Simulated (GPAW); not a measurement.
# TaRu (P4/mmm) in GPAW: convergence with bands over the usual count

Aim: find how far bands over the usual count must go before the results for TaRu settle, at PBEsol. This setting moves, with any that are tied to it; all else stays.

Program: GPAW 26.7.0. These are calculated values, not measurements. Logs are shortened: lines on timing, memory, paths and dates and some standing lists are left out, and cuts for length are marked. The log counts tension as positive stress, the text compression.

### Step 1. Starting point

The structure is tetragonal, space group P4/mmm (No. 123). The conventional cell has a = 3.053 Å, b = 3.053 Å, c = 3.389 Å, α = 90.00°, β = 90.00°, γ = 90.00°. Ta (site symmetry 4/mmm) is surrounded by 8 Ru at 2.74 Å and 4 Ta at 3.05 Å. Ru (site symmetry 4/mmm) is surrounded by 8 Ta at 2.74 Å and 4 Ru at 3.05 Å.

### Step 2. With bands over the usual count 0.72

The input, run.py:

```python
from ase import Atoms
from ase.dft.bandgap import bandgap
from ase.io import write
from ase.units import GPa
from gpaw import GPAW, PW, setup_paths

setup_paths.insert(0, '.')

atoms = Atoms(['Ta', 'Ru'],
              cell=[[3.053, 0.0, 0.0],
                    [0.0, 3.053, 0.0],
                    [0.0, 0.0, 3.389]],
              scaled_positions=[[0.5, 0.5, 0.5],
                                [0.0, 0.0, 0.0]],
              pbc=True)

calc = GPAW(mode=PW(600),
            xc='PBEsol',
            kpts={'size': (7, 7, 6), 'gamma': True},
            occupations={'name': 'fermi-dirac', 'width': 0.05},
            nbands=20,
            convergence={'density': 1e-05, 'energy': 1e-05},
            maxiter=100,
            txt='gpaw.txt')
atoms.calc = calc
energy = atoms.get_potential_energy()
forces = atoms.get_forces()
stress = atoms.get_stress()
calc.write('gs.gpw')
write('result.traj', atoms)
print(f'Energy: {energy:.6f} eV')
print('Forces (eV/A):')
print(forces.round(4))
print('Stress (GPa):', (stress / GPa).round(3))
print('Fermi level:', round(calc.get_fermi_level(), 4), 'eV')
print(f'Gap: {bandgap(calc)[0]:.4f} eV, direct: {bandgap(calc, direct=True)[0]:.4f} eV')
```

Potentials or basis: PAW data sets generated in the run's folder for this functional, pw.

Started as:

```bash
$ gpaw-setup -f PBEsol Ru Ta
$ OMP_NUM_THREADS=1 python run.py
```

Wall time 11 s (1 thread of Intel Xeon 6975P-C (Granite Rapids), shared host); peak memory 0.16 GiB.

Results:

* Free energy: -21.5838 eV
* Pressure: -5.7 GPa
* Band gap on the k mesh: none (metal or under the smearing width)

### Step 3. With bands over the usual count 0.8

Changes to run.py since step 2:

```diff
@@ -20,3 +20,3 @@
             occupations={'name': 'fermi-dirac', 'width': 0.05},
-            nbands=20,
+            nbands=22,
             convergence={'density': 1e-05, 'energy': 1e-05},
```

Potentials or basis: PAW data sets generated in the run's folder for this functional, pw.

Started as:

```bash
$ gpaw-setup -f PBEsol Ru Ta
$ OMP_NUM_THREADS=1 python run.py
```

It took 12 s on 1 thread of Intel Xeon 6975P-C (Granite Rapids), shared host; peak memory 0.16 GiB.

It converged, with:

* Free energy: -21.5838 eV
* Pressure: -5.7 GPa
* Band gap on the k mesh: none (metal or under the smearing width)

### Step 4. With bands over the usual count 0.9

Changes to run.py since step 3:

```diff
@@ -20,3 +20,3 @@
             occupations={'name': 'fermi-dirac', 'width': 0.05},
-            nbands=22,
+            nbands=25,
             convergence={'density': 1e-05, 'energy': 1e-05},
```

Started as:

```bash
$ gpaw-setup -f PBEsol Ru Ta
$ OMP_NUM_THREADS=1 python run.py
```

Wall time 13 s (1 thread of Intel Xeon 6975P-C (Granite Rapids), shared host); peak memory 0.16 GiB.

Results (log left out):

- Free energy: -21.5838 eV
- Pressure: -5.7 GPa
- Band gap on the k mesh: none (metal or under the smearing width)

### Step 5. With bands over the usual count 1

Changes to run.py since step 4:

```diff
@@ -20,3 +20,3 @@
             occupations={'name': 'fermi-dirac', 'width': 0.05},
-            nbands=25,
+            nbands=28,
             convergence={'density': 1e-05, 'energy': 1e-05},
```

Started as:

```bash
$ gpaw-setup -f PBEsol Ru Ta
$ OMP_NUM_THREADS=1 python run.py
```

It took 15 s on 1 thread of Intel Xeon 6975P-C (Granite Rapids), shared host; peak memory 0.16 GiB.

It converged, with:

```yaml
Free_energy: -21.5838 eV
Pressure: -5.7 GPa
Band_gap_on_the_k_mesh: none (metal or under the smearing width)
```

### Step 6. With bands over the usual count 1.3

Changes to run.py since step 5:

```diff
@@ -20,3 +20,3 @@
             occupations={'name': 'fermi-dirac', 'width': 0.05},
-            nbands=28,
+            nbands=36,
             convergence={'density': 1e-05, 'energy': 1e-05},
```

Potentials or basis: PAW data sets generated in the run's folder for this functional, pw.

Started as:

```bash
$ gpaw-setup -f PBEsol Ru Ta
$ OMP_NUM_THREADS=1 python run.py
```

Wall time 17 s (1 thread of Intel Xeon 6975P-C (Granite Rapids), shared host); peak memory 0.17 GiB.

The run converged. Its results:

```
Free energy            : -21.5838 eV
Pressure               : -5.7 GPa
Band gap on the k mesh : none (metal or under the smearing width)
```

### Step 7. With bands over the usual count 1.7

Changes to run.py since step 6:

```diff
@@ -20,3 +20,3 @@
             occupations={'name': 'fermi-dirac', 'width': 0.05},
-            nbands=36,
+            nbands=47,
             convergence={'density': 1e-05, 'energy': 1e-05},
```

Started as:

```bash
$ gpaw-setup -f PBEsol Ru Ta
$ OMP_NUM_THREADS=1 python run.py
```

Run time: 20 s. Hardware: 1 thread of Intel Xeon 6975P-C (Granite Rapids), shared host; peak memory 0.18 GiB.

It converged, with:

```
Free energy            : -21.5838 eV
Pressure               : -5.7 GPa
Band gap on the k mesh : none (metal or under the smearing width)
```

### Step 8. With bands over the usual count 2.5

Changes to run.py since step 7:

```diff
@@ -20,3 +20,3 @@
             occupations={'name': 'fermi-dirac', 'width': 0.05},
-            nbands=47,
+            nbands=68,
             convergence={'density': 1e-05, 'energy': 1e-05},
```

Potentials or basis: PAW data sets generated in the run's folder for this functional, pw.

Started as:

```bash
$ gpaw-setup -f PBEsol Ru Ta
$ OMP_NUM_THREADS=1 python run.py
```

gpaw.txt:

```text
__  _  _
 | _ |_)|_||  |
 |__||  | ||/\| - 26.7.0

Input parameters:
  mode=PW(ecut=600.0),
  convergence={'density': 1e-05, 'energy': 1e-05},
  kpts=MonkhorstPack(size=(7, 7, 6), gamma=True),
  maxiter=100,
  nbands=68,
  occupations=Occupations(name='fermi-dirac', width=0.05),
  xc=XC(name='PBEsol')

Diagonalizing LCAO Hamiltonian
Converting LCAO to pw mode
   .-------.
  /|       |
 * |       |
 | |  Ta   |
 | .-------.
 |/       /
 Ru------*

Atoms  # Å, Bohr magnetons
|   | symbol |        x |        y |        z |    initial magnetic moments |
|---|--------|----------|----------|----------|-----------------------------|
| 0 |     Ta | 1.526500 | 1.526500 | 1.694500 | ( 0.0000,  0.0000,  0.0000) |
| 1 |     Ru | 0.000000 | 0.000000 | 0.000000 | ( 0.0000,  0.0000,  0.0000) |

Unit cell  # Å
| periodic |        x |        y |        z |  lengths |    angles |
|----------|----------|----------|----------|----------|-----------|
|      yes | 3.053000 | 0.000000 | 0.000000 | 3.053000 | 90.000000 |
|      yes | 0.000000 | 3.053000 | 0.000000 | 3.053000 | 90.000000 |
|      yes | 0.000000 | 0.000000 | 3.389000 | 3.389000 | 90.000000 |

Number of symmetries: 16
Symmetry operations  # r_c * U_cc + t_c -> r_c
|    | kind |            matrix            |
|----|------|------------------------------|
|  0 |  E   |  1, 0, 0,  0, 1, 0,  0, 0, 1 |
|  1 |  σ   |  1, 0, 0,  0, 1, 0,  0, 0,-1 |
|  2 |  σ   |  1, 0, 0,  0,-1, 0,  0, 0, 1 |
|  3 |  C2  |  1, 0, 0,  0,-1, 0,  0, 0,-1 |
|  4 |  σ   |  0, 1, 0,  1, 0, 0,  0, 0, 1 |
|  5 |  C2  |  0, 1, 0,  1, 0, 0,  0, 0,-1 |
|  6 |  C4  |  0, 1, 0, -1, 0, 0,  0, 0, 1 |
|  7 |  S4  |  0, 1, 0, -1, 0, 0,  0, 0,-1 |
|  8 |  C4  |  0,-1, 0,  1, 0, 0,  0, 0, 1 |
|  9 |  S4  |  0,-1, 0,  1, 0, 0,  0, 0,-1 |
| 10 |  σ   |  0,-1, 0, -1, 0, 0,  0, 0, 1 |
| 11 |  C2  |  0,-1, 0, -1, 0, 0,  0, 0,-1 |
| 12 |  σ   | -1, 0, 0,  0, 1, 0,  0, 0, 1 |
| 13 |  C2  | -1, 0, 0,  0, 1, 0,  0, 0,-1 |
| 14 |  C2  | -1, 0, 0,  0,-1, 0,  0, 0, 1 |
| 15 |  i   | -1, 0, 0,  0,-1, 0,  0, 0,-1 |

BZ-sampling:
  Number of BZ points: 294
  Number of IBZ points: 40

  Monkhorst-Pack size: [7, 7, 6]
  Monkhorst-Pack shift: [0.0, 0.0, 0.08333333333333333]

K-points  # in reciprocal-cell coordinates
|     |                                coordinates |     weight |
|-----|--------------------------------------------|------------|
|   0 | (  0.00000000,   0.00000000,   0.00000000) | 0.00340136 |
|   1 | (  0.00000000,   0.00000000,   0.16666667) | 0.00680272 |
|   2 | (  0.00000000,   0.00000000,   0.33333333) | 0.00680272 |
|   3 | (  0.00000000,   0.00000000,   0.50000000) | 0.00340136 |
|   4 | (  0.14285714,   0.00000000,   0.00000000) | 0.01360544 |
|   5 | (  0.14285714,   0.00000000,   0.16666667) | 0.02721088 |
|   6 | (  0.14285714,   0.00000000,   0.33333333) | 0.02721088 |
|   7 | (  0.14285714,   0.00000000,   0.50000000) | 0.01360544 |
|   8 | (  0.14285714,   0.14285714,   0.00000000) | 0.01360544 |
|   9 | (  0.14285714,   0.14285714,   0.16666667) | 0.02721088 |
| ... |                                            |            |
|  39 | (  0.42857143,   0.42857143,   0.50000000) | 0.01360544 |

Plane wave coefficients: 1071
Cutoff: 600.0 eV

Spin-components: 1 (collinear spins)
Bands:           68
Projectors:      12
Spin-degeneracy: 2
Datatype:        complex128

Parallelization:
  kpt:    1
  domain: 1
  band:   1

Density:
  Valence electrons: 29.0
  Components: 1
  Grid points: [18 18 20]
  Charge: 0.0  # |e|

Potential:
  Grid points: [18 18 20]

species:
  Ta:
    name:    Tantalum
    Z:       73.0
    valence: 13
    core:    60
    charge:  0.0  # [|e|]
    compensation charges:
      type: gauss
      rc: 0.42  # [Å]
      lmax: 2
    cutoffs:
      filter: 2.36  # [Å]
      core: 3.45  # [Å]
    projectors
    | kind |    occ | energy [eV] | rcut [Å] |
    |------|--------|-------------|----------|
    |   5s |  2.000 |     -72.818 |    1.365 |
    |   6s |  2.000 |      -5.457 |    1.365 |
    |   5p |  6.000 |     -39.444 |    1.349 |
    |   6p |  0.000 |      -1.369 |    1.349 |
    |   5d |  3.000 |      -3.632 |    1.307 |
    |    d |        |      23.579 |    1.307 |

    Using partial waves for Ta as LCAO basis

  Ru:
    name:    Ruthenium
    Z:       44.0
    valence: 16
    core:    28
    charge:  0.0  # [|e|]
    compensation charges:
      type: gauss
      rc: 0.39  # [Å]
      lmax: 2
    cutoffs:
      filter: 2.16  # [Å]
      core: 1.30  # [Å]
    projectors
    | kind |    occ | energy [eV] | rcut [Å] |
    |------|--------|-------------|----------|
    |   4s |  2.000 |     -76.260 |    1.281 |
    |   5s |  1.000 |      -4.265 |    1.281 |
    |   4p |  6.000 |     -46.387 |    1.286 |
    |   5p |  0.000 |      -0.866 |    1.286 |
    |   4d |  7.000 |      -5.218 |    1.254 |
    |    d |        |      21.994 |    1.254 |

    Using partial waves for Ru as LCAO basis

Reference energy: -547228.179055  # eV

eigensolver:
  PPCG
  Converge bands: occupied
  niter=2

density mixing:
  MSR1-Mixer
  Pratt-step length: 0.05
  Maximum mixing coefficient: 0.75
  Old densities: 10
  SVD Regularization: 0.005
  Good broyden scale: 1.0
  Trust region scale: 1.0
  Backstep threshold: 4.0
  History deletion threshold: 6.0
  Fourier metric: weight=20.0, sigma=0.015

occupation numbers:
  Fermi-Dirac:
    width: 0.0500  # eV

poisson solver:
  ecut: 4800.0  # eV

xc functional:
  name: PBEsol with 2 nearest neighbor stencil

convergence criteria:
- Maximum integral of absolute [dens]ity change: 1e-05 electrons / valence electron
- Maximum [total energy] change in last 3 cyles: 1e-05 eV / valence electron
- Maximum integral of absolute [eigenst]ate change: 4e-08 eV^2 / valence electron
maximum number of iterations: 100

SCF iterations
|iter     | |      energy | eigst |  dens |
|---------|-|-------------|-------|-------|
|iter:   1| |  -22.586500 | +0.49 |       |
|iter:   2| |  -22.456591 | -1.89 | -1.12 |
|iter:   3| |  -21.592712 | -2.97 | -1.15 |
|iter:   4| |  -21.575801 | -4.57 | -1.76 |
|iter:   5| |  -21.577096 | -4.62 | -2.11 |
|iter:   6| |  -21.576957 | -6.12 | -2.87 |
|iter:   7| |  -21.576959c| -7.35 | -3.61 |
|iter:   8| |  -21.576962c| -8.36c| -3.85 |
|iter:   9| |  -21.576962c| -7.87c| -4.74 |
|iter:  10| |  -21.576963c| -8.66c| -5.16c|

Converged in 10 steps
Energy contributions relative to reference atoms: (reference = -547228.179055)

Energy contributions:
  Kinetic:           0.366399
  Coulomb:          -5.516604
  Zero:             -0.402287
  External:          0.000000
  Xc:              -16.017589
  Entropy:          -0.013761
  Spinorbit:         0.000000
  ----------------------------
  Free energy:     -21.583843
  Extrapolated:    -21.576963

dipole moment: (-10.690464, -10.690464, -11.867010)  # |e|*Ang

Fermi level: 13.113
Eigenvalues  # (at kpt = [0.000, 0.000, 0.000])
| band index |      eig [eV] | occ [0-2] |
|------------|---------------|-----------|
|          0 |       -59.795 |     2.000 |
|        ... |               |           |
|          6 |       -21.640 |     2.000 |
|          7 |       -21.640 |     2.000 |
|          8 |         4.417 |     2.000 |
|          9 |         7.219 |     2.000 |
|         10 |         7.456 |     2.000 |
|         11 |        10.716 |     2.000 |
[... 8 lines left out ...]
|         20 |        22.416 |     0.000 |
|         21 |        22.416 |     0.000 |
|        ... |               |           |
|         67 |        81.821 |     0.000 |

No gap
No difference between direct/indirect transitions

Forces  # eV/Ang
|        x |       y |       z |
|----------|---------|---------|
|  0.00000 | 0.00000 | 0.00000 |  # Ta   0
| -0.00000 | 0.00000 | 0.00000 |  # Ru   1

Stress tensor  # eV/Ang^3
|        x |        y |        z |
|----------|----------|----------|
| 0.031631 | 0.000000 | 0.000000 |
| 0.000000 | 0.031631 | 0.000000 |
| 0.000000 | 0.000000 | 0.043167 |

# Writing to gs.gpw (mode='')
```

stdout:

```text
Energy: -21.576963 eV
Forces (eV/A):
[[ 0.  0.  0.]
 [-0.  0.  0.]]
Stress (GPa): [5.068 5.068 6.916 0.    0.    0.   ]
Fermi level: 13.1133 eV
Gap: 0.0000 eV, direct: 0.0000 eV
```

Run time: 30 s. Hardware: 1 thread of Intel Xeon 6975P-C (Granite Rapids), shared host; peak memory 0.19 GiB.

Results:

```
Free energy            : -21.5838 eV
Pressure               : -5.7 GPa
Band gap on the k mesh : none (metal or under the smearing width)
```

### Step 9. The series at a glance

| bands over the usual count | energy less the tightest run, at zero smearing (meV/atom) | SCF cycles | CPU time (s) | peak memory (GiB) |
| --- | --- | --- | --- | --- |
| 0.72 | 0.00 | 10 | 11 | 0.16 |
| 0.8 | 0.00 | 10 | 12 | 0.16 |
| 0.9 | 0.00 | 10 | 13 | 0.16 |
| 1 | 0.00 | 10 | 15 | 0.16 |
| 1.3 | 0.00 | 10 | 17 | 0.17 |
| 1.7 | 0.00 | 10 | 20 | 0.18 |
| 2.5 | 0.00 | 10 | 30 | 0.19 |

Against the tightest run, the energy stays within 1 meV/atom from 0.72 on. The tightest run that finished is the yardstick and may itself not be fully converged.
